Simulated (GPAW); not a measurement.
**MgPd in GPAW: convergence with bands over the usual count**

Input of the first run (bands over the usual count 0.72); the others differ in this setting and in those tied to it:

Contents of run.py:

```python
from ase import Atoms
from ase.dft.bandgap import bandgap
from ase.io import write
from ase.units import GPa
from gpaw import GPAW, PW, setup_paths

setup_paths.insert(0, '.')

atoms = Atoms(['Pd', 'Mg'],
              cell=[[3.16, 0.0, 0.0],
                    [0.0, 3.16, 0.0],
                    [0.0, 0.0, 3.16]],
              scaled_positions=[[0.5, 0.5, 0.5],
                                [0.0, 0.0, 0.0]],
              pbc=True)

calc = GPAW(mode=PW(800),
            xc='PBEsol',
            kpts={'size': (8, 8, 8), 'gamma': True},
            occupations={'name': 'fermi-dirac', 'width': 0.05},
            nbands=18,
            convergence={'density': 1e-05, 'energy': 1e-05},
            maxiter=100,
            txt='gpaw.txt')
atoms.calc = calc
energy = atoms.get_potential_energy()
forces = atoms.get_forces()
stress = atoms.get_stress()
calc.write('gs.gpw')
write('result.traj', atoms)
print(f'Energy: {energy:.6f} eV')
print('Forces (eV/A):')
print(forces.round(4))
print('Stress (GPa):', (stress / GPa).round(3))
print('Fermi level:', round(calc.get_fermi_level(), 4), 'eV')
print(f'Gap: {bandgap(calc)[0]:.4f} eV, direct: {bandgap(calc, direct=True)[0]:.4f} eV')
```

Potentials or basis: PAW data sets generated in the run's folder for this functional, pw.

Launch:

```console
$ gpaw-setup -f PBEsol Mg Pd
$ OMP_NUM_THREADS=1 python run.py
```

Hardware: 1 thread of Intel(R) Xeon(R) Platinum 8488C (Sapphire Rapids), with other jobs on the host.

```tsv
bands over the usual count	energy less the tightest run, at zero smearing (meV/atom)	SCF cycles	CPU time (s)	peak memory (GiB)
0.72	0.00	10	21	0.17
0.8	0.00	10	24	0.17
0.9	0.00	10	28	0.17
1	0.00	10	26	0.17
1.3	0.00	10	32	0.18
1.7	0.00	10	41	0.19
2.5	0.00	10	46	0.2
```

Against the tightest run, the energy stays within 1 meV/atom from 0.72 on. The tightest run that finished is the yardstick and may itself not be fully converged.
